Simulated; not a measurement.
# Li2Si2O5: a single-point run

Aim: the field gradients at the nuclei of Li2Si2O5, from a sound single-point run.

Method: DFT, PBE, plane-wave PAW, default files, scalar-relativistic.

## 1. The system as given

The structure is orthorhombic, space group Ccc2 (No. 37). Conventional cell: a = 5.791 Å, b = 14.614 Å, c = 4.769 Å, α = 90.00°, β = 90.00°, γ = 90.00°. Around Li (site symmetry 1) lie 4 O at 1.92 to 2.04 Å. Si (site symmetry 1) has 4 O at 1.58 to 1.65 Å as nearest neighbours. O (site symmetry 1) is surrounded by 1 Si at 1.58 Å and 3 Li at 1.92 to 1.94 Å. Around O (site symmetry 2) lie 2 Si at 1.62 Å. O (site symmetry 1) has 2 Si at 1.65 Å and 1 Li at 2.04 Å as nearest neighbours.

Coordinates:

```
CELL_PARAMETERS angstrom
2.89538 -7.30680 0.00000
2.89538 7.30680 0.00000
0.00000 0.00000 4.76948
ATOMIC_POSITIONS crystal
Li 0.79150 0.90585 0.40547
Li 0.90585 0.79150 0.90547
Li 0.09415 0.20850 0.90547
Li 0.20850 0.09415 0.40547
Si 0.50812 0.80326 0.90542
Si 0.49188 0.19674 0.90542
Si 0.19674 0.49188 0.40542
Si 0.80326 0.50812 0.40542
O 0.09733 0.23913 0.50202
O 0.23913 0.09733 0.00202
O 0.00000 0.50000 0.46364
O 0.90267 0.76087 0.50202
O 0.50000 0.00000 0.96364
O 0.73209 0.45730 0.06894
O 0.45730 0.73209 0.56894
O 0.54270 0.26791 0.56894
O 0.26791 0.54270 0.06894
O 0.76087 0.90267 0.00202
```

## 2. The calculation

File input.yaml:

```yaml
crystal:
  lattice:
    - [2.8953785179, -7.3067975605, 0.0]
    - [2.8953785179, 7.3067975605, 0.0]
    - [0.0, 0.0, 4.7694785769]
  atoms:
    - { symbol: Li, position: [0.79150227, 0.90585312, 0.40546761] }
    - { symbol: Li, position: [0.90585312, 0.79150227, 0.90546761] }
    - { symbol: Li, position: [0.09414688, 0.20849773, 0.90546761] }
    - { symbol: Li, position: [0.20849773, 0.09414688, 0.40546761] }
    - { symbol: Si, position: [0.50811691, 0.8032582, 0.90541859] }
    - { symbol: Si, position: [0.49188309, 0.1967418, 0.90541859] }
    - { symbol: Si, position: [0.1967418, 0.49188309, 0.40541859] }
    - { symbol: Si, position: [0.8032582, 0.50811691, 0.40541859] }
    - { symbol: O, position: [0.09732964, 0.23913393, 0.50201613] }
    - { symbol: O, position: [0.23913393, 0.09732964, 0.00201613] }
    - { symbol: O, position: [0.0, 0.5, 0.46364252] }
    - { symbol: O, position: [0.90267036, 0.76086607, 0.50201613] }
    - { symbol: O, position: [0.5, 0.0, 0.96364252] }
    - { symbol: O, position: [0.73209257, 0.45730299, 0.06894375] }
    - { symbol: O, position: [0.45730299, 0.73209257, 0.56894375] }
    - { symbol: O, position: [0.54269701, 0.26790743, 0.56894375] }
    - { symbol: O, position: [0.26790743, 0.54269701, 0.06894375] }
    - { symbol: O, position: [0.76086607, 0.90267036, 0.00201613] }
kpoints:
  mp_grid: { grid: [1, 1, 1] }
scf:
  occupations: { method: fermi_dirac, width: 0.02 }
  max_iter: 80
hamiltonian:
  xc: pbe
  pseudopotentials: { kind: paw }
output:
  forces: true
  stress: true
  populations: true
  efg:
    quadrupole_moments_barn: { Li: -0.0401, O: -0.02558 }
    contact_densities: true
```

Started as:

```console
$ dft run input.yaml --threads 1 --pin off --max-ram 2560MiB --backend cpu --events-out ev --progress --plain --runs-dir out
```

The program printed, cut to the lines that bear on the results:

```text
Warning: RAYON_NUM_THREADS=1 ignored (pool sized by the plan → 1); use --threads N
[...]
Pseudopotentials: kind: paw
Pseudopotential: Li, paw, valence charge 3, recommended cutoff 420 eV (normal), Li.paw
Pseudopotential: Si, paw, valence charge 4, recommended cutoff 420 eV (normal), Si.paw
Pseudopotential: O, paw, valence charge 6, recommended cutoff 420 eV (normal), O.paw
Functional definition: PBE
[...]
Crystal: 18 atoms, lattice volume = 201.806 Å³
Basis set: ecut = 420 eV, 3947 PW (Γ), exchange–correlation on 108×108×64 points (8 copies of the dense FFT grid, shifted against one another)
Bands: 62, of which v1, the nominal top of the filled ones, is band 44 counted from 1 (43 counted from 0)
Symmetry: 4 space group operations
Space group: Ccc2 (ITA 37), of the structure as read, at distance tolerance 5.9e-5 Å
k-points: 1
[...]
SCF iter   1: F=—  HF=-9058.620542 eV  |F-HF|=—  |Δ(HF+E_count)|=         —  Δρ=4.23e-3  dr2=1.84e-2  ethr=1.77e-3  ⟨swp⟩=6.0  Hψ=276  notcnv=0  defer=8
[...]
SCF iter   8: F=-9058.622523 eV  HF=-9058.622523 eV  |F-HF|=3.91e-9  |Δ(HF+E_count)|=   1.95e-7  Δρ=1.91e-6  dr2=7.24e-9  ethr=1.14e-10  ⟨swp⟩=14.0  Hψ=315  notcnv=0
[...]
SCF converged after 8 iterations
Free energy (F): -9058.622523 eV
[...]
E sigma→0 (E₀):  -9058.622523 eV
Fermi energy:    5.470715 eV
[...]
--- Forces (eV/Å), atoms counted from 1 ---
  atom   1  Li    -0.00039801     0.12171096     0.09671246
[...]
            electrostatic potential = -1355.077688 V   contact ρ = 12802.583465 e/Å³
[...]
            electrostatic potential = -1355.077688 V   contact ρ = 12802.583465 e/Å³
[...]
            electrostatic potential = -1355.077688 V   contact ρ = 12802.583465 e/Å³
[...]
            electrostatic potential = -620.254535 V   contact ρ = 2155.027333 e/Å³
[...]
            electrostatic potential = -620.254535 V   contact ρ = 2155.027333 e/Å³
[...]
            electrostatic potential = -619.019674 V   contact ρ = 2153.067602 e/Å³
[...]
            electrostatic potential = -620.254535 V   contact ρ = 2155.027333 e/Å³
[...]
            electrostatic potential = -619.019674 V   contact ρ = 2153.067602 e/Å³
[...]
            electrostatic potential = -618.692701 V   contact ρ = 2153.279020 e/Å³
[...]
            electrostatic potential = -618.692701 V   contact ρ = 2153.279020 e/Å³
[...]
            electrostatic potential = -618.692701 V   contact ρ = 2153.279020 e/Å³
[...]
            electrostatic potential = -618.692701 V   contact ρ = 2153.279020 e/Å³
[...]
            electrostatic potential = -620.254535 V   contact ρ = 2155.027333 e/Å³
--- Band table (eV) ---
[...]
--- Löwdin populations: 18 sites ---
  site symbol       q [e]
     0     Li      2.2124
     1     Li      2.2124
     2     Li      2.2124
     3     Li      2.2124
     4     Si      2.2819
     5     Si      2.2819
     6     Si      2.2819
     7     Si      2.2819
     8      O      7.0158
     9      O      7.0158
    10      O      6.8125
    11      O      7.0158
    12      O      6.8125
    13      O      6.8101
    14      O      6.8101
    15      O      6.8101
    16      O      6.8101
    17      O      7.0158
  spilling = 0.012434 (of n_electrons = 88.000000)
```

Run time: 3.5 s. Hardware: 1 thread of Arm Neoverse V1, shared host; peak memory 0.38 GiB.

## 3. Can this be trusted?

The program finished normally. Convergence says nothing about whether the input makes sense.

In the input, kpoints.mp_grid.grid is [1, 1, 1]. One k-point can't sample the Brillouin zone of so small a cell.

To check: set kpoints.mp_grid.grid to [5, 5, 5].

## 4. Second run, to compare

Besides the cure, the input differs in scf.max_iter, output requests.

Changes to input.yaml since step 2:

```diff
@@ -25,6 +25,5 @@
 kpoints:
-  mp_grid: { grid: [1, 1, 1] }
+  mp_grid: { grid: [5, 5, 5] }
 scf:
   occupations: { method: fermi_dirac, width: 0.02 }
-  max_iter: 80
 hamiltonian:
@@ -39 +38,5 @@
     contact_densities: true
+  write_density: true
+  write_potential: true
+  elf: true
+  volumetric_format: npy
```

Started as:

```console
$ dft run input.yaml --threads 1 --pin off --max-ram 2560MiB --backend cpu --events-out ev --progress --plain --runs-dir out
```

Excerpt of the output:

```text
[...]
Basis set: ecut = 420 eV, 3947 PW (Γ), exchange–correlation on 108×108×64 points (8 copies of the dense FFT grid, shifted against one another)
[...]
k-points: 27 of 125 (time reversal used)
[...]
SCF iter   1: F=—  HF=-9058.772946 eV  |F-HF|=—  |Δ(HF+E_count)|=         —  Δρ=1.49e-3  dr2=3.67e-3  ethr=1.77e-3  ⟨swp⟩=6.0  Hψ=7536  notcnv=0  defer=167
preconditioner: auto → Resta (q_TF=auto, 2.376 Å⁻¹)  ε∞=3.0  [insulator: Δε(μ)=5.411 eV  Ē_g=16.549 eV  σ=0.020 eV  W_gap=1.00  n_scr=44 (ndim 8)  ℏωp=23.4 eV  f_vac=0.111  D(μ)=0.00/eV (n_scr^D=0)  ε∞_Penn≈3.0]
SCF iter   2: F=—  HF=-9058.776322 eV  |F-HF|=—  |Δ(HF+E_count)|=   3.38e-3  Δρ=8.93e-4  dr2=7.99e-4  ethr=4.17e-6  ⟨swp⟩=2.5  Hψ=3179  notcnv=0  defer=326
[...]
SCF iter   6: F=—  HF=-9058.777703 eV  |F-HF|=—  |Δ(HF+E_count)|=   1.63e-6  Δρ=2.54e-5  dr2=9.52e-7  ethr=3.33e-9  ⟨swp⟩=2.0  Hψ=2359  notcnv=0  defer=326
SCF iter   7: F=-9058.777704 eV  HF=-9058.777703 eV  |F-HF|=3.76e-8  |Δ(HF+E_count)|=   3.97e-8  Δρ=4.06e-6  dr2=3.58e-8  ethr=1.14e-10  ⟨swp⟩=16.8  Hψ=14418  notcnv=0
[...]
SCF converged after 7 iterations
Free energy (F): -9058.777704 eV
[...]
E sigma→0 (E₀):  -9058.777704 eV
Fermi energy:    5.527543 eV
[...]
  P = ⅓ Tr σ = 4.9670 GPa (49.670 kbar)
[...]
```

It took 55 s on 1 thread of Arm Neoverse V1, shared host; peak memory 0.54 GiB.

The printed gradients, by site:

| site | atoms | first shell | V_zz (10²¹ V/m²) | η | C_Q (MHz) |
| --- | --- | --- | --- | --- | --- |
| Li | 1, 2, 3, 4 | 4 O at 1.92–2.04 Å; also 3 O at 2.85–3.26 Å | 0.11 | 0.22 | -0.104 (⁷Li) |
| Si | 5, 6, 7, 8 | 4 O at 1.58–1.65 Å | -3.60 | 0.23 | – |
| O9 | 9, 10, 12, 18 | 1 Si at 1.58 Å, 3 Li at 1.92–1.94 Å; also 2 Li at 2.85–3.26 Å | 4.56 | 0.19 | -2.82 (¹⁷O) |
| O11 | 11, 13 | 2 Si at 1.62 Å, angle 160° | 9.68 | 0.12 | -5.99 (¹⁷O) |
| O14 | 14, 15, 16, 17 | 2 Si at 1.65 Å, 1 Li at 2.04 Å; also 1 Si at 3.19 Å, 1 Li at 3.25 Å | 7.87 | 0.63 | -4.87 (¹⁷O) |

Conventions: |V_zz| ≥ |V_yy| ≥ |V_xx|, η = (V_xx − V_yy)/V_zz, C_Q = eQV_zz/h. Q values from Pyykkö, Mol. Phys. 116, 1328 (2018). A dash under C_Q marks elements without a common quadrupolar isotope.

```tsv
run	ending	energy change	pressure (GPa)	gap (eV)	force (eV/Å)	cycles	time
first try	converged	+8.6 meV/atom	4.5	5.52	0.93	8	3.5 s
second try	converged	0	5.0	5.43	0.38	7	55 s
```

## 5. Summary of results

```
                           quantity                    value
                          first try  converged, 8 SCF cycles
                 fault in the input              one k-point
                         second try  converged, 7 SCF cycles
energy (zero set by the potentials)            -9058.7777 eV
                           pressure                 4.97 GPa
                    gap on the mesh                  5.43 eV
                      largest force               0.381 eV/Å
               largest V_zz in size  9.68 × 10²¹ V/m² at O11
```

In words: Both runs converge, but the first lies +8.6 meV/atom from the second; on mending, the pressure goes from 4.5 to 5.0 GPa, the gap on the mesh goes from 5.52 to 5.43 eV, the largest force goes from 0.93 to 0.38 eV/Å. The second, on usual settings, is the one to trust of the two, though its own convergence isn't tested here. The largest force in the second run is 0.381 eV/Å, so the atoms are not at their relaxed places.

These are semilocal Kohn-Sham gaps, which aren't the measured quantity. Such gaps usually fall short of the measured ones.
